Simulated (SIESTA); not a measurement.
Input of a SIESTA 5.4.2 run:

Contents of TiS2.fdf:

```
SystemName                      TiS2
SystemLabel                     TiS2
NumberOfSpecies                 2
NumberOfAtoms                   3
%block ChemicalSpeciesLabel
  1  22 Ti
  2  16 S
%endblock ChemicalSpeciesLabel
%include structure.fdf

%block kgrid.MonkhorstPack
    9   0   0  0.0
    0   9   0  0.0
    0   0   5  0.0
%endblock kgrid.MonkhorstPack
XC.Functional                   GGA
XC.Authors                      WC
PAO.BasisSize                   DZ
PAO.EnergyShift                 0.002 Ry
Mesh.Cutoff                     800 Ry
OccupationFunction              FD
ElectronicTemperature           0.05 eV
MaxSCFIterations                120
SCF.MustConverge                false
SCF.Mixer.Method                Pulay
SCF.Mixer.Weight                0.25
SCF.Mixer.History               8
SCF.DM.Tolerance                5.0e-05
SCF.H.Tolerance                 1.0e-03 eV
WriteForces                     true
Charge.Mulliken                 end
OpticalCalculation              true
Optical.Energy.Minimum          0.0 eV
Optical.Energy.Maximum          30 eV
Optical.Broaden                 0.3 eV
%block Optical.Mesh
  9 9 5
%endblock Optical.Mesh
Optical.OffsetMesh              true
Optical.PolarizationType        polarized
%block Optical.Vector
  0.0 0.0 1.0
%endblock Optical.Vector
```

structure.fdf

```
LatticeConstant                 1.0 Ang
%block LatticeVectors
     3.4120000000     0.0000000000     0.0000000000
    -1.7060000000     2.9548786777     0.0000000000
     0.0000000000     0.0000000000     5.6950000000
%endblock LatticeVectors
AtomicCoordinatesFormat         Fractional
%block AtomicCoordinatesAndAtomicSpecies
     0.0000000000     0.0000000000     0.0000000000  1  Ti
     0.6666666667     0.3333333333     0.7500000000  2  S
     0.3333333333     0.6666666667     0.2500000000  2  S
%endblock AtomicCoordinatesAndAtomicSpecies
```

Potentials or basis: PseudoDojo 0.4 standard (PBEsol files), DZ (energy shift 0.002 Ry).

Launch:

```console
$ siesta TiS2.fdf > TiS2.out 2>&1
```

Question: Estimate the band gap on the k mesh.

Answer: None (metal or under the smearing width).

Question: Estimate the pressure.

Answer: -0.4 GPa.

Forces on the atoms (eV/Å):
```
Ti   0.000  0.000  0.000
S    0.000  0.000 -0.360
S    0.000  0.000  0.360
```

Caveat: the basis has no polarisation orbitals; the basis holds too few empty states to meet the f-sum rule, so the spectrum is short of weight at high energy; semicore shells carry a single zeta, which can move pressures by several GPa and volumes by a few percent; the potentials were made for another functional, which shifts forces and pressure; the basis of atomic orbitals isn't converged, which shifts pressures, moduli and gaps.

The SIESTA run behind this (3 atoms in its input) took 30 s on one thread of Arm Neoverse V2. The host was shared with other jobs, which can slow a run.
